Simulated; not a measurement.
The system is BiO.

```
CELL_PARAMETERS angstrom
1.99990 1.15464 3.12233
-1.99990 1.15464 3.12233
0.00000 -2.30928 3.12233
ATOMIC_POSITIONS crystal
Bi 0.00727 0.00727 0.00727
O 0.26773 0.26773 0.26773
```

The cell comes from a database or a generator and needn't be the stable form of this composition.

- Program: an electronic-structure code
- Task: relaxation of cell and atoms
- Functional: PBE0
- Potentials or basis: built-in PAW
- Cutoff: 420 eV (not typed: the program's choice for these potentials)
- k mesh: 4 × 4 × 4
- Occupations: fermi-dirac, width 0.05 eV
- Spin: no spin polarisation

At the start: volume 21.63 Å³/atom.

Task: How do energy, volume and symmetry change on relaxing?

Result: It ends after 8 steps and the volume is 20.99 Å³/atom (-3.0 %); space group R3m (No. 160, to 0.05 Å).

Step by step:
```tsv
step	energy change (eV)	largest force (eV/Å)	volume (Å³)
1	0.0000	0.0629	43.26
2	-0.0062	0.0220	40.79
3	-0.0145	0.0327	42.00
4	-0.0150	0.0161	41.98
5	-0.0151	0.0044	41.99
6	-0.0136	0.0047	41.99
7	-0.0137	0.0003	41.97
8	-0.0137	0.0002	41.97
```

Final structure:
```xyz
2
Lattice="1.9672 1.1358 3.1309 -1.9672 1.1358 3.1309 0.0000 -2.2716 3.1309" Properties=species:S:1:pos:R:3 pbc="T T T"
Bi    0.0000    0.0000    0.0974
O     0.0000    0.0000    2.4856
```

Caveat: the k mesh is coarse (spacing up to 0.48 Å⁻¹), so the values aren't converged, least of all with exact exchange; the plane-wave basis is chosen anew once the cell has moved, so the energies of steps on either side of that aren't comparable; an odd number of electrons without spin polarisation forces a metal; a magnetic or distorted state may lie lower; the PAW data sets come from PBE, with cores solved anew for the run's functional, which leaves a small shift of forces and pressure.

The PBE0 cell relaxation behind this (2 atoms in its input) took 89 s of wall time on one NVIDIA H100 GPU, with 2 threads of AMD EPYC 7R13 (Zen 3). The host was shared, so the time is rough. The program was a development build.
